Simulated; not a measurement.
Runs of the program on ZnNi. It takes space group P4/mmm (No. 123, tetragonal). Conventional cell: a = 2.754 Å, b = 2.754 Å, c = 3.214 Å, α = 90.00°, β = 90.00°, γ = 90.00°. Around Zn (site symmetry 4/mmm) lie 8 Ni at 2.52 Å and 4 Zn at 2.75 Å. Around Ni (site symmetry 4/mmm) lie 8 Zn at 2.52 Å and 4 Ni at 2.75 Å.

| task | level | potentials or basis | U | cutoff (eV) | smearing | hubbard projectors | double counting | driver | conventional | gap on the mesh (eV) | pressure (GPa) | moment (μB) |
| --- | --- | --- | --- | --- | --- | --- | --- | --- | --- | --- | --- | --- |
| atomic charges | PBEsol+D4+U | JTH PAW | Ni d U = 7 eV | 2400 | cold 0.01 eV | all-electron-atomic | fll | - | - | none | -13.7 | 0.00 |
| projected density of states | PBEsol+U | NC or PseudoDojo by element | Ni d U = 3 eV | 1333 | gaussian 0.1 eV | all-electron-atomic | fll (the default) | chain | - | none | -10.4 | 0.00 |
| ladder of functionals | LDA+U | built-in PAW accurate | Ni d U = 3.5 eV | 1080 | cold 0.05 eV | all-electron-atomic | fll | chain | yes | none | -16.3 | 0.00 |
| projected density of states | PBEsol+D3(BJ)+U | PseudoDojo stringent | Ni d U = 3 eV | 1415 | methfessel-paxton 0.05 eV | ortho-atomic (the default) | fll (the default) | chain | yes | none | (a) | 0.00 |

Alike in all rows: spin collinear, ferromagnetic start; cell as given; k mesh 10 × 10 × 8.

Fill in the values left out.

(a) -15.2.

Caveats: the magnetic or orbital state may not be the lowest; the U is typed as a test and isn't derived for this compound; pairwise dispersion overbinds metals, which lowers pressure and volume (some runs); the density of states is complete only up to the lowest level of the last band computed (some runs); the PAW data sets come from PBE, with cores solved anew for the run's functional, which leaves a small shift of forces and pressure (some runs).

A k mesh can miss the band edges.

A gap of «none» marks a metal or a gap under the smearing width.

Not every run made on this cell is shown here.

Time and hardware: 4 timed runs behind this (inputs of 2 atoms) took 36 s to 2.5 min of wall time each, on 1 to 2 threads of Arm Neoverse V2. Launch command of the longest: `dft run input.yaml --threads 1 --pin off --max-ram 2560MiB --backend cpu --events-out ev --progress --plain --runs-dir out`. The hosts were shared with other jobs. The program was a development build.
